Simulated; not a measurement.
## HfTe2 under changes of volume

One of the cells (32.358 Å³/atom); the others are scaled copies at fixed shape and fractional positions:

```
CELL_PARAMETERS angstrom
3.99240 0.00000 0.00000
-1.99620 3.45752 0.00000
0.00000 0.00000 7.03236
ATOMIC_POSITIONS crystal
Hf 0.00000 0.00000 0.00000
Te 0.66667 0.33333 0.75270
Te 0.33333 0.66667 0.24730
```

The cell is a database's computed one.

```yaml
Program: an electronic-structure code
Functional: LDA
Potentials_or_basis: built-in PAW
Cutoff: "420 eV (not typed: the program's choice for these potentials)"
k_mesh: 8 × 8 × 4
Occupations: fermi-dirac, width 0.05 eV
Spin: no spin polarisation
```

```csv
volume (Å³/atom),energy over the lowest point (meV/atom),pressure (GPa),largest force (eV/Å)
30.416,0.00,0.0,0.442
31.063,2.87,-1.4,0.206
31.711,10.89,-2.6,0.012
32.358,23.59,-3.7,0.215
33.005,?,?,?
33.652,61.24,-5.6,0.580
34.299,85.35,-6.3,0.745
```

Q: What does the run at 33.005 Å³/atom give?

A: Energy over the lowest point 40.51 meV/atom; pressure -4.7 GPa; largest force 0.404 eV/Å.

Worked out: A Birch-Murnaghan fit of order 3 (a polynomial in V^(-2/3)) to the other rows has its minimum at 30.41 Å³/atom, just outside them, with B0 = V·E''(V) = 67 GPa and B' = 3.9 at fixed shape and positions, which overstates the stiffness. It gives 40.52 meV/atom at 33.005 Å³/atom, against the run's 40.51, and -dE/dV = -4.7 GPa, against -4.7.

Energies are extrapolated to zero smearing.

Caveats: the PAW data sets come from PBE, with cores solved anew for the run's functional, which leaves a small shift of forces and pressure.

Run times: 7 timed runs behind this (LDA single point; inputs of 3 atoms) took 3.4 to 6.3 s of wall time each (median 4.4 s), on one thread of Intel Xeon at 2.3 GHz. Launch command: `dft run input.yaml --threads 1 --pin off --max-ram 3584MiB --backend cpu --events-out ev --progress --plain --runs-dir out`. The hosts were shared, and the program was a development build.
